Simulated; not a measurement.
FeSb2:

```
Sb Fe
1.0
     5.82300    0.00000    0.00000
     0.00000    6.52300    0.00000
     0.00000    0.00000    3.19400
Sb Fe
4 2
Direct
  0.31180 0.14370 0.50000
  0.68820 0.85630 0.50000
  0.81180 0.35630 0.00000
  0.18820 0.64370 0.00000
  0.50000 0.50000 0.50000
  0.00000 0.00000 0.00000
```

* Program: an electronic-structure code
* Task: relaxation of cell and atoms
* Functional: r2SCAN
* Potentials or basis: built-in PAW
* Cutoff: 500 eV (not typed: the program's choice for these potentials)
* k mesh: 5 × 4 × 8
* Occupations: fermi-dirac, width 0.05 eV
* Spin: collinear spin, ferromagnetic start
* Starting moments: [0.0, 0.0, 0.0, 0.0, 3.0, 3.0] μB

At the start: volume 20.22 Å³/atom.

Question: Where does the relaxation end?

Answer: It ends after 6 steps and the volume is 20.97 Å³/atom (+3.7 %); space group Pnnm (No. 58, to 0.05 Å); moment 2.61 μB per cell.

Step by step:
```
step  energy change (eV)  largest force (eV/Å)  volume (Å³)
   1              0.0000                0.4540       121.32
   2             -0.1433                0.1886       125.96
   3             -0.1763                0.0162       125.20
   4             -0.1777                0.0223       125.58
   5             -0.1778                0.0037       125.80
   6             -0.1800                0.0035       125.80
```

Final structure:
```xyz
6
Lattice="5.6570 0.0000 0.0000 0.0000 6.4982 0.0000 0.0000 0.0000 3.4220" Properties=species:S:1:pos:R:3 pbc="T T T"
Sb    1.6936    0.9288    1.7110
Sb    3.9634    5.5694    1.7110
Sb    4.5221    2.3203    0.0000
Sb    1.1349    4.1779    0.0000
Fe    2.8285    3.2491    1.7110
Fe    0.0000    0.0000    0.0000
```

Caveat: the magnetic or orbital state may not be the lowest; the plane-wave basis is chosen anew once the cell has moved, so the energies of steps on either side of that aren't comparable; only a ferromagnetic start was run, and an antiferromagnetic order may lie lower in energy; the PAW data sets come from PBE, with cores solved anew for the run's functional, which leaves a small shift of forces and pressure.

Time and hardware: the r2SCAN cell relaxation behind this (6 atoms in its input) needed 16 min of wall time on 2 threads of AMD EPYC (Zen 3), with a peak memory of 1.3 GiB. The command was `dft run input.yaml --threads 2 --pin off --max-ram 5632MiB --backend cpu --events-out ev --progress --plain --runs-dir out`. The host was shared with other jobs. The program was a development build.
